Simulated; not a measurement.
The system is SrCo2P2.

```
Sr Co P
1.0
    -1.89700    1.89700    5.80500
     1.89700   -1.89700    5.80500
     1.89700    1.89700   -5.80500
Sr Co P
1 2 2
Direct
  0.00000 0.00000 0.00000
  0.25000 0.75000 0.50000
  0.75000 0.25000 0.50000
  0.64750 0.64750 0.00000
  0.35250 0.35250 0.00000
```

| Item | Value |
| --- | --- |
| Program | unnamed code |
| Task | relaxation of cell and atoms |
| Functional | PBE |
| Potentials or basis | built-in PAW |
| Cutoff | 420 eV (not typed: the program's choice for these potentials) |
| k mesh | 10 × 10 × 10 |
| Occupations | fermi-dirac, width 0.05 eV |
| Spin | collinear spin, ferromagnetic start |
| Starting moments | [0.0, 2.0, 2.0, 0.0, 0.0] μB |

At the start: volume 16.71 Å³/atom.

Problem. How do energy, volume and symmetry change on relaxing?

Solution. It ends after 5 steps and the volume is 16.62 Å³/atom (-0.5 %); space group I4/mmm (No. 139, to 0.05 Å); moment 0.77 μB per cell.

Step by step:
```
step  energy change (eV)  largest force (eV/Å)  volume (Å³)
   1              0.0000                0.6141        83.56
   2             -0.0226                0.2335        84.04
   3             -0.0296                0.0093        83.07
   4             -0.0296                0.0020        83.10
   5             -0.0295                0.0019        83.10
```

Final structure:
```
CELL_PARAMETERS angstrom
-1.89173 1.89173 5.80536
1.89173 -1.89173 5.80536
1.89173 1.89173 -5.80536
ATOMIC_POSITIONS crystal
Sr 0.00000 0.00000 0.00000
Co 0.25000 0.75000 0.50000
Co 0.75000 0.25000 0.50000
P 0.65111 0.65111 0.00000
P 0.34889 0.34889 0.00000
```

Caveat: the plane-wave basis is chosen anew once the cell has moved, so the energies of steps on either side of that aren't comparable.

The PBE cell relaxation behind this (5 atoms in its input) needed 68 s (wall time) on 2 threads of AMD EPYC 7R13 (Zen 3), with a peak memory of 0.73 GiB. The command was `dft run input.yaml --threads 2 --pin off --max-ram 5632MiB --backend cpu --events-out ev --progress --plain --runs-dir out`. The host was shared, and the program was a development build.
